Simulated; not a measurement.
TlSn under changes of volume

One of the cells (28.941 Å³/atom); the others are scaled copies at fixed shape and fractional positions:

```xyz
2
Lattice="2.7911 -1.7774 0.0000 2.7911 1.7774 0.0000 -1.2278 0.0000 5.8340" Properties=species:S:1:pos:R:3 pbc="T T T"
Tl    1.5274    0.0000    1.4178
Sn    2.8269    0.0000    4.4162
```

The cell comes from a database or a generator and needn't be the stable form of this composition.

- Program: an electronic-structure code
- Functional: PBE
- Potentials or basis: built-in PAW
- Cutoff: 420 eV (not typed: the program's choice for these potentials)
- k mesh: 9 × 9 × 5
- Occupations: fermi-dirac, width 0.05 eV
- Spin: no spin polarisation

```csv
volume (Å³/atom),energy over the lowest point (meV/atom),pressure (GPa),largest force (eV/Å)
27.205,31.31,4.2,0.081
27.783,18.20,3.1,0.069
28.362,?,?,?
28.941,3.04,1.2,0.049
29.520,0.18,0.4,0.040
30.099,0.00,-0.3,0.033
30.678,2.20,-0.9,0.026
```

What does the run at 28.362 Å³/atom give?

Energy over the lowest point 8.92 meV/atom; pressure 2.1 GPa; largest force 0.059 eV/Å.

Worked out: A Birch-Murnaghan fit of order 3 (a polynomial in V^(-2/3)) to the other rows has its minimum at 29.85 Å³/atom with B0 = V·E''(V) = 36 GPa and B' = 5.2 at fixed shape and positions, which overstates the stiffness. It gives 8.92 meV/atom at 28.362 Å³/atom, against the run's 8.92, and -dE/dV = 2.1 GPa, against 2.1.

Energies are extrapolated to zero smearing.

Run times: 7 timed runs behind this (PBE single point; inputs of 2 atoms) needed 4.7 to 8.7 s of wall time each (median 6 s), on 2 threads of Arm Neoverse V1. Launch command: `dft run input.yaml --threads 2 --pin off --max-ram 5120MiB --backend cpu --events-out ev --progress --plain --runs-dir out`. The hosts were shared, and the program was a development build.
